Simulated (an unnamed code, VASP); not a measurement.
# MgSe: VASP beside the unnamed code

INCAR

```
  ALGO = Normal
  EDIFF = 1E-7
  ENCUT = 520
  GGA = PE
  ISIF = 2
  ISMEAR = -1
  LASPH = True
  LCHARG = False
  LREAL = False
  LWAVE = False
  NBANDS = 11
  NELM = 100
  PREC = Accurate
  SIGMA = 0.05
```

The input KPOINTS:

```
k-points
0
Gamma
  8 8 8
```

Contents of POSCAR:

```
MgSe
1.0
    0.0000000000      2.9885900400      2.9885900400
    2.9885900400      0.0000000000      2.9885900400
    2.9885900400      2.9885900400      0.0000000000
Se Mg
1 1
Direct
    0.7500000000      0.7500000000      0.7500000000
    0.0000000000      0.0000000000      0.0000000000
```

input.yaml

```yaml
crystal:
  lattice:
    - [0.0, 2.98859004, 2.98859004]
    - [2.98859004, 0.0, 2.98859004]
    - [2.98859004, 2.98859004, 0.0]
  atoms:
    - { symbol: Se, position: [0.75, 0.75, 0.75] }
    - { symbol: Mg, position: [0.0, 0.0, 0.0] }
hamiltonian:
  xc: pbe
  pseudopotentials: { kind: paw }
kpoints:
  mp_grid: { grid: [8, 8, 8] }
scf:
  occupations: { method: fermi_dirac, width: 0.05 }
output:
  forces: true
  stress: true
  eigenvalues: true
```

Change from the starting cell: volume scaled by 1.02.

Alike in both runs: task single point; functional PBE; k mesh 8 × 8 × 8; occupations fermi-dirac, width 0.05 eV; no spin polarisation.

|  | VASP | unnamed code |
| --- | --- | --- |
| version | VASP 6.6.1 | unnamed code |
| potentials or method | VASP PAW PBE potentials, release 64 (Se, Mg) | unnamed-code PAW |
| plane-wave cutoff (eV) | 520 | 420 |
| valence electrons in the cell | 8 | 26 |

The unnamed code gave:

```
gap on the k mesh at the Fermi level (eV) : 2.58
least direct gap on the mesh (eV)         : 2.58
pressure (GPa)                            : 0.4
```

Task: Which values does VASP return?

Result: gap on the k mesh at the Fermi level (eV): 2.57; least direct gap on the mesh (eV): 2.57; pressure (GPa): 0.4.

The two sets of potentials don't hold the same shells in valence.

How long it took:

- unnamed code: 1.1 s of wall time on 2 threads of an Arm Neoverse V2, started by `dft run input.yaml --threads 2 --pin off --max-ram 5120MiB --backend cpu --events-out ev --progress --plain --runs-dir out`.

Each run was timed once on a shared host, so it is rough. A time includes anything else that the run computed. The unnamed code was a development build.
